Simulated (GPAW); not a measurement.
# In2Au (Fm-3m) in GPAW: further runs

One crystal, In2Au, is run at these levels: r2SCAN; tasks: equation of state.

Program: GPAW 26.7.0. These are calculated values, not measurements. Logs are shortened: lines on timing, memory, paths and dates and some standing lists are left out, and cuts for length are marked. The log counts tension as positive stress, the text compression.

### 1 The crystal as given

Symmetry: Fm-3m, No. 225, cubic system. Conventional cell: a = 6.502 Å, b = 6.502 Å, c = 6.502 Å, α = 90.00°, β = 90.00°, γ = 90.00°. Au (site symmetry m-3m) is surrounded by 8 In at 2.82 Å. In (site symmetry -43m) has 4 Au at 2.82 Å as nearest neighbours.

### 2 Equation of state, r2SCAN

Input file run.py:

```python
from ase import Atoms
from ase.eos import EquationOfState
from ase.io import Trajectory
from ase.units import GPa
from gpaw import GPAW, PW

atoms = Atoms(['Au', 'In', 'In'],
              cell=[[0.0, 3.251, 3.251],
                    [3.251, 0.0, 3.251],
                    [3.251, 3.251, 0.0]],
              scaled_positions=[[0.0, 0.0, 0.0],
                                [0.75, 0.75, 0.75],
                                [0.25, 0.25, 0.25]],
              pbc=True)

traj = Trajectory('eos.traj', 'w')
volumes, energies = [], []
for x in [0.94, 0.96, 0.98, 1.0, 1.02, 1.04, 1.06]:
    a = atoms.copy()
    a.set_cell(atoms.cell * x**(1 / 3), scale_atoms=True)
    calc = GPAW(mode=PW(600),
                xc='MGGA_X_R2SCAN+MGGA_C_R2SCAN',
                kpts={'size': (7, 7, 7), 'gamma': True},
                occupations={'name': 'fermi-dirac', 'width': 0.05},
                nbands=32,
                convergence={'density': 1e-05, 'energy': 1e-05},
                maxiter=150,
                txt=f'eos-{x:.2f}.txt')
    a.calc = calc
    energies.append(a.get_potential_energy(force_consistent=True))
    volumes.append(a.get_volume())
    p = -a.get_stress()[:3].mean() / GPa
    calc.write(f'eos-{x:.2f}.gpw')
    traj.write(a)
    print(f'{x:.2f} {volumes[-1]:10.4f} A^3 {energies[-1]:14.6f} eV {p:9.3f} GPa', flush=True)

v0, e0, B = EquationOfState(volumes, energies, eos='birchmurnaghan').fit()
print(f'V0 = {v0:.4f} A^3, E0 = {e0:.6f} eV, B0 = {B / GPa:.2f} GPa')
```

Potentials or basis: GPAW PAW data sets (gpaw-data 1.2.1), pw.

Started as:

```bash
> OMP_NUM_THREADS=1 python run.py
```

Standard output:

```text
__  _  _
 | _ |_)|_||  |
 |__||  | ||/\| - 26.7.0

Input parameters:
  mode=PW(ecut=600.0),
  convergence={'density': 1e-05, 'energy': 1e-05},
  kpts=MonkhorstPack(size=(7, 7, 7), gamma=True),
  maxiter=150,
  nbands=32,
  occupations=Occupations(name='fermi-dirac', width=0.05),
  xc=XC(name='MGGA_X_R2SCAN+MGGA_C_R2SCAN')

Diagonalizing LCAO Hamiltonian
Converting LCAO to pw mode

                      In

            In

       Au

Atoms  # Å, Bohr magnetons
|   | symbol |        x |        y |        z |    initial magnetic moments |
|---|--------|----------|----------|----------|-----------------------------|
| 0 |     Au | 0.000000 | 0.000000 | 0.000000 | ( 0.0000,  0.0000,  0.0000) |
| 1 |     In | 4.776952 | 4.776952 | 4.776952 | ( 0.0000,  0.0000,  0.0000) |
| 2 |     In | 1.592317 | 1.592317 | 1.592317 | ( 0.0000,  0.0000,  0.0000) |

Unit cell  # Å
| periodic |        x |        y |        z |  lengths |    angles |
|----------|----------|----------|----------|----------|-----------|
|      yes | 0.000000 | 3.184634 | 3.184634 | 4.503753 | 60.000000 |
|      yes | 3.184634 | 0.000000 | 3.184634 | 4.503753 | 60.000000 |
|      yes | 3.184634 | 3.184634 | 0.000000 | 4.503753 | 60.000000 |

Number of symmetries: 48
Symmetry operations  # r_c * U_cc + t_c -> r_c
|    | kind |            matrix            |
|----|------|------------------------------|
|  0 |  σ   |  1, 0, 0,  1, 0,-1,  1,-1, 0 |
|  1 |  C2  |  1, 0, 0,  1,-1, 0,  1, 0,-1 |
|  2 |  E   |  1, 0, 0,  0, 1, 0,  0, 0, 1 |
|  3 |  σ   |  1, 0, 0,  0, 0, 1,  0, 1, 0 |
|  4 |  C4  |  1, 0,-1,  1, 0, 0,  1,-1, 0 |
|  5 |  S6  |  1, 0,-1,  1,-1, 0,  1, 0, 0 |
|  6 |  σ   |  1, 0,-1,  0, 1,-1,  0, 0,-1 |
|  7 |  C3  |  1, 0,-1,  0, 0,-1,  0, 1,-1 |
|  8 |  S6  |  1,-1, 0,  1, 0, 0,  1, 0,-1 |
|  9 |  C4  |  1,-1, 0,  1, 0,-1,  1, 0, 0 |
| 10 |  C3  |  1,-1, 0,  0,-1, 1,  0,-1, 0 |
| 11 |  σ   |  1,-1, 0,  0,-1, 0,  0,-1, 1 |
| 12 |  σ   |  0, 1, 0,  1, 0, 0,  0, 0, 1 |
| 13 |  C4  |  0, 1, 0,  0, 1,-1, -1, 1, 0 |
| 14 |  C3  |  0, 1, 0,  0, 0, 1,  1, 0, 0 |
| 15 |  S6  |  0, 1, 0, -1, 1, 0,  0, 1,-1 |
| 16 |  C2  |  0, 1,-1,  1, 0,-1,  0, 0,-1 |
| 17 |  σ   |  0, 1,-1,  0, 1, 0, -1, 1, 0 |
| 18 |  S4  |  0, 1,-1,  0, 0,-1,  1, 0,-1 |
| 19 |  C4  |  0, 1,-1, -1, 1, 0,  0, 1, 0 |
| 20 |  C3  |  0, 0, 1,  1, 0, 0,  0, 1, 0 |
| 21 |  σ   |  0, 0, 1,  0, 1, 0,  1, 0, 0 |
| 22 |  S6  |  0, 0, 1,  0,-1, 1, -1, 0, 1 |
| 23 |  C4  |  0, 0, 1, -1, 0, 1,  0,-1, 1 |
| 24 |  S4  |  0, 0,-1,  1, 0,-1,  0, 1,-1 |
| 25 |  C3  |  0, 0,-1,  0, 1,-1,  1, 0,-1 |
| 26 |  C2  |  0, 0,-1,  0,-1, 0, -1, 0, 0 |
| 27 |  S6  |  0, 0,-1, -1, 0, 0,  0,-1, 0 |
| 28 |  S4  |  0,-1, 1,  1,-1, 0,  0,-1, 0 |
| 29 |  C4  |  0,-1, 1,  0, 0, 1, -1, 0, 1 |
| 30 |  C2  |  0,-1, 1,  0,-1, 0,  1,-1, 0 |
| 31 |  σ   |  0,-1, 1, -1, 0, 1,  0, 0, 1 |
| 32 |  C3  |  0,-1, 0,  1,-1, 0,  0,-1, 1 |
| 33 |  S6  |  0,-1, 0,  0, 0,-1, -1, 0, 0 |
| 34 |  S4  |  0,-1, 0,  0,-1, 1,  1,-1, 0 |
| 35 |  C2  |  0,-1, 0, -1, 0, 0,  0, 0,-1 |
| 36 |  C2  | -1, 1, 0,  0, 1, 0,  0, 1,-1 |
| 37 |  S6  | -1, 1, 0,  0, 1,-1,  0, 1, 0 |
| 38 |  S4  | -1, 1, 0, -1, 0, 1, -1, 0, 0 |
| 39 |  C3  | -1, 1, 0, -1, 0, 0, -1, 0, 1 |
| 40 |  S6  | -1, 0, 1,  0, 0, 1,  0,-1, 1 |
| 41 |  C2  | -1, 0, 1,  0,-1, 1,  0, 0, 1 |
| 42 |  C3  | -1, 0, 1, -1, 1, 0, -1, 0, 0 |
| 43 |  S4  | -1, 0, 1, -1, 0, 0, -1, 1, 0 |
| 44 |  C2  | -1, 0, 0,  0, 0,-1,  0,-1, 0 |
| 45 |  i   | -1, 0, 0,  0,-1, 0,  0, 0,-1 |
| 46 |  σ   | -1, 0, 0, -1, 1, 0, -1, 0, 1 |
| 47 |  C2  | -1, 0, 0, -1, 0, 1, -1, 1, 0 |

BZ-sampling:
  Number of BZ points: 343
  Number of IBZ points: 20

  Monkhorst-Pack size: [7, 7, 7]
  Monkhorst-Pack shift: [0, 0, 0]

K-points  # in reciprocal-cell coordinates
|     |                                coordinates |     weight |
|-----|--------------------------------------------|------------|
|   0 | (  0.00000000,   0.00000000,   0.00000000) | 0.00291545 |
|   1 | (  0.14285714,   0.14285714,   0.00000000) | 0.01749271 |
|   2 | (  0.14285714,   0.14285714,   0.14285714) | 0.02332362 |
|   3 | (  0.28571429,   0.14285714,   0.14285714) | 0.03498542 |
|   4 | (  0.28571429,   0.28571429,   0.00000000) | 0.01749271 |
|   5 | (  0.28571429,   0.28571429,   0.14285714) | 0.06997085 |
|   6 | (  0.28571429,   0.28571429,   0.28571429) | 0.02332362 |
|   7 | (  0.42857143,  -0.28571429,  -0.28571429) | 0.03498542 |
|   8 | (  0.42857143,   0.28571429,  -0.42857143) | 0.13994169 |
|   9 | (  0.42857143,   0.28571429,  -0.28571429) | 0.06997085 |
| ... |                                            |            |
|  19 | (  0.42857143,   0.42857143,   0.42857143) | 0.02332362 |

Plane wave coefficients: 2170
Cutoff: 600.0 eV

Spin-components: 1 (collinear spins)
Bands:           32
Projectors:      18
Spin-degeneracy: 2
Datatype:        complex128

Parallelization:
  kpt:    1
  domain: 1
  band:   1

Density:
  Valence electrons: 37.0
  Components: 1
  Grid points: [27 27 27]
  Charge: 0.0  # |e|

Potential:
  Grid points: [27 27 27]

species:
  Au:
    name:    Gold
    Z:       79.0
    valence: 11
    core:    68
    charge:  0.0  # [|e|]
    compensation charges:
      type: gauss
      rc: 0.42  # [Å]
      lmax: 2
    cutoffs:
      filter: 2.33  # [Å]
      core: 2.81  # [Å]
    projectors
    | kind |    occ | energy [eV] | rcut [Å] |
    |------|--------|-------------|----------|
    |   6s |  1.000 |      -5.728 |    1.323 |
    |   6p |  0.000 |      -0.775 |    1.323 |
    |   5d | 10.000 |      -6.891 |    1.323 |
    |    s |        |      21.484 |    1.323 |
    |    p |        |      26.436 |    1.323 |
    |    d |        |      20.321 |    1.323 |

    Using partial waves for Au as LCAO basis

  In:
    name:    Indium
    Z:       49.0
    valence: 13
    core:    36
    charge:  0.0  # [|e|]
    compensation charges:
      type: gauss
      rc: 0.36  # [Å]
      lmax: 2
    cutoffs:
      filter: 2.09  # [Å]
      core: 2.48  # [Å]
    projectors
    | kind |    occ | energy [eV] | rcut [Å] |
    |------|--------|-------------|----------|
    |   5s |  2.000 |      -8.203 |    1.185 |
    |   5p |  1.000 |      -2.521 |    1.244 |
    |   4d | 10.000 |     -18.629 |    1.148 |
    |    s |        |      19.008 |    1.185 |
    |    p |        |      24.691 |    1.244 |
    |    d |        |       8.583 |    1.148 |

    Using partial waves for In as LCAO basis

Reference energy: -836549.110430  # eV

eigensolver:
  PPCG
  Converge bands: occupied
  niter=2

density mixing:
  MSR1-Mixer
  Pratt-step length: 0.05
  Maximum mixing coefficient: 0.75
  Old densities: 10
  SVD Regularization: 0.005
  Good broyden scale: 1.0
  Trust region scale: 1.0
  Backstep threshold: 4.0
  History deletion threshold: 6.0
  Fourier metric: weight=20.0, sigma=0.015

occupation numbers:
  Fermi-Dirac:
    width: 0.0500  # eV

poisson solver:
  ecut: 4800.0  # eV

xc functional:
  name: MGGA_X_R2SCAN+MGGA_C_R2SCAN with 2 nearest neighbor stencil

convergence criteria:
- Maximum integral of absolute [dens]ity change: 1e-05 electrons / valence electron
- Maximum [total energy] change in last 3 cyles: 1e-05 eV / valence electron
- Maximum integral of absolute [eigenst]ate change: 4e-08 eV^2 / valence electron
maximum number of iterations: 150

SCF iterations
|iter     | |      energy | eigst |  dens |
|---------|-|-------------|-------|-------|
|iter:   1| |  -57.910003 | -0.02 |       |
|iter:   2| |  -54.187329 | -1.19 | -1.22 |
|iter:   3| |  -54.075692 | -2.33 | -1.29 |
|iter:   4| |  -54.034875 | -2.24 | -1.46 |
|iter:   5| |  -54.053395 | -2.67 | -1.86 |
|iter:   6| |  -54.054459 | -3.93 | -2.32 |
|iter:   7| |  -54.054936 | -4.30 | -2.67 |
|iter:   8| |  -54.054872 | -5.78 | -3.32 |
|iter:   9| |  -54.054864c| -6.20 | -3.64 |
|iter:  10| |  -54.054863c| -8.11c| -4.52 |
|iter:  11| |  -54.054863c| -8.28c| -5.12c|

Converged in 11 steps
Energy contributions relative to reference atoms: (reference = -836549.110430)

Energy contributions:
  Kinetic:          48.389052
  Coulomb:         -43.645406
  Zero:              0.398915
  External:          0.000000
  Xc:              -59.193865
  Entropy:          -0.007118
  Spinorbit:         0.000000
  ----------------------------
  Free energy:     -54.058422
  Extrapolated:    -54.054863

dipole moment: (-22.206259, -22.206259, -22.206259)  # |e|*Ang

Fermi level: 8.720
Eigenvalues  # (at kpt = [0.000, 0.000, 0.000])
| band index |      eig [eV] | occ [0-2] |
|------------|---------------|-----------|
|          0 |        -7.044 |     2.000 |
|        ... |               |           |
|          8 |        -6.243 |     2.000 |
|          9 |        -6.243 |     2.000 |
|         10 |        -2.397 |     2.000 |
|         11 |         2.230 |     2.000 |
|         12 |         2.230 |     2.000 |
|         13 |         2.230 |     2.000 |
[... 8 lines left out ...]
|         22 |        12.585 |     0.000 |
|         23 |        13.436 |     0.000 |
|        ... |               |           |
|         31 |        27.345 |     0.000 |

No gap
No difference between direct/indirect transitions

Stress tensor  # eV/Ang^3
|         x |         y |         z |
|-----------|-----------|-----------|
| -0.053764 |  0.000000 |  0.000000 |
|  0.000000 | -0.053764 | -0.000000 |
|  0.000000 | -0.000000 | -0.053764 |

# Writing to eos-0.94.gpw (mode='')
```

It took 11 min on 1 thread of AMD EPYC 7R43 (Zen 3), shared host; peak memory 1.4 GiB.

Results:

```yaml
Equilibrium_volume: "23.75 Å³/atom (rough: see the caveat)"
Bulk_modulus: 64 GPa (rough)
```

Energy against volume, from the lowest point:
```csv
volume (Å³/atom),energy (meV/atom)
21.532,52.93
21.990,31.48
22.448,16.28
22.907,6.41
23.365,1.16
23.823,0.00
24.281,2.16
```

Caveat: with these Cu and Au data sets, volumes or pressures lay over 1.5 % or 2 GPa off other programs in two to four cells of ten; the PAW data sets were made with another functional, which shifts forces and pressure a little.

### 3 Equation of state, r2SCAN

Changes to run.py since step 2:

```diff
@@ -4,2 +4,3 @@
 from ase.units import GPa
+from ase.parallel import parprint
 from gpaw import GPAW, PW
@@ -34,5 +35,5 @@
     traj.write(a)
-    print(f'{x:.2f} {volumes[-1]:10.4f} A^3 {energies[-1]:14.6f} eV {p:9.3f} GPa', flush=True)
+    parprint(f'{x:.2f} {volumes[-1]:10.4f} A^3 {energies[-1]:14.6f} eV {p:9.3f} GPa', flush=True)
 
 v0, e0, B = EquationOfState(volumes, energies, eos='birchmurnaghan').fit()
-print(f'V0 = {v0:.4f} A^3, E0 = {e0:.6f} eV, B0 = {B / GPa:.2f} GPa')
+parprint(f'V0 = {v0:.4f} A^3, E0 = {e0:.6f} eV, B0 = {B / GPa:.2f} GPa')
```

Potentials or basis: GPAW PAW data sets (gpaw-data 1.2.1), pw.

Started as:

```bash
> OMP_NUM_THREADS=1 mpirun -n 4 gpaw python run.py
```

It took 2 min on 4 MPI ranks of Intel Xeon 6975P-C (Granite Rapids), shared host; peak memory 0.89 GiB.

It converged, with:

```
Equilibrium volume : 23.75 Å³/atom (rough: see the caveat)
Bulk modulus       : 64 GPa (rough)
```

Energy against volume, from the lowest point:
| volume (Å³/atom) | energy (meV/atom) |
| --- | --- |
| 21.532 | 52.93 |
| 21.990 | 31.48 |
| 22.448 | 16.28 |
| 22.907 | 6.41 |
| 23.365 | 1.16 |
| 23.823 | 0.00 |
| 24.281 | 2.16 |

Caveat: with these Cu and Au data sets, volumes or pressures lay over 1.5 % or 2 GPa off other programs in two to four cells of ten; the PAW data sets were made with another functional, which shifts forces and pressure a little.
